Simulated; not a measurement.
P2W under changes of volume

One of the cells (14.601 Å³/atom); the others are scaled copies at fixed shape and fractional positions:

```
W P
1.0
     4.25000   -1.58400    0.00000
     4.25000    1.58400    0.00000
    -3.66134    0.00000    6.50659
W P
2 4
Direct
  0.15820 0.15820 0.70650
  0.84180 0.84180 0.29350
  0.40120 0.40120 0.60320
  0.59880 0.59880 0.39680
  0.86200 0.86200 0.97590
  0.13800 0.13800 0.02410
```

```yaml
Program: an electronic-structure code
Functional: LDA
Potentials_or_basis: built-in PAW
Cutoff: "420 eV (not typed: the program's choice for these potentials)"
k_mesh: 9 × 9 × 4
Occupations: fermi-dirac, width 0.05 eV
Spin: no spin polarisation
```

```csv
volume (Å³/atom),energy over the lowest point (meV/atom),pressure (GPa),largest force (eV/Å)
13.725,12.59,8.7,0.357
14.017,1.75,3.4,0.244
14.309,0.00,-1.3,0.174
14.601,?,?,?
14.893,20.08,-9.3,0.243
15.185,40.28,-12.7,0.325
15.477,66.31,-15.7,0.410
```

What does the run at 14.601 Å³/atom give?

Energy over the lowest point 6.40 meV/atom; pressure -5.6 GPa; largest force 0.179 eV/Å.

Worked out: A Birch-Murnaghan fit of order 3 (a polynomial in V^(-2/3)) to the other rows has its minimum at 14.22 Å³/atom with B0 = V·E''(V) = 225 GPa and B' = 4.4 at fixed shape and positions, which overstates the stiffness. It gives 6.40 meV/atom at 14.601 Å³/atom, against the run's 6.40, and -dE/dV = -5.6 GPa, against -5.6.

Energies are extrapolated to zero smearing.

Caveats: the PAW data sets come from PBE, with cores solved anew for the run's functional, which leaves a small shift of forces and pressure.

Time and hardware: 7 timed runs behind this (LDA single point; inputs of 6 atoms) needed 6.8 to 11 s of wall time each (median 8.2 s), on one thread of Intel Xeon at 2.3 GHz. Launch command: `dft run input.yaml --threads 1 --pin off --max-ram 3584MiB --backend cpu --events-out ev --progress --plain --runs-dir out`. The hosts were shared with other jobs. The program was a development build.
